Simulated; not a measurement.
Ni3Pt, 4 atoms in the cell. The structure is cubic, space group Pm-3m (No. 221). Conventional cell: a = 3.625 Å, b = 3.625 Å, c = 3.625 Å, α = 90.00°, β = 90.00°, γ = 90.00°. Around Pt (site symmetry m-3m) lie 12 Ni at 2.56 Å. Ni (site symmetry 4/mmm) is surrounded by 4 Pt at 2.56 Å and 8 Ni at 2.56 Å. The cell comes from a database or a generator and needn't be the stable form of this composition. The cell isn't the ideal one: strain_z_fixed_volume = 0.

- Program: an electronic-structure code
- Task: single point
- Functional: PBEsol
- Potentials or basis: all-electron LAPW, scalar-relativistic
- Cutoff: 285 eV (chosen from the basis error)
- Basis error allowed: 0.002 eV/atom
- k mesh: 7 × 7 × 7
- Occupations: fermi-dirac, width 0.05 eV
- Spin: collinear spin, ferromagnetic start
- Starting moments: [0.0, 1.0, 1.0, 1.0] μB

Potentials or basis: all-electron LAPW, scalar-relativistic.

The run is started by

```sh
$ dft run input.yaml --threads 4 --pin off --max-ram 12288MiB --backend cpu --events-out ev --progress --plain --runs-dir out
```

Hardware: 4 threads of AMD EPYC 7R43 64-Core Processor (Zen 3), on a shared host.

**Question.** How long does it take, and how much memory?

**Answer.** It took 13 s on 4 threads of AMD EPYC 7R43 64-Core Processor (Zen 3), with other jobs on the host, peak memory 0.69 GiB. Counts: scf iterations 14, plane waves 485, k points 20, bands 60.
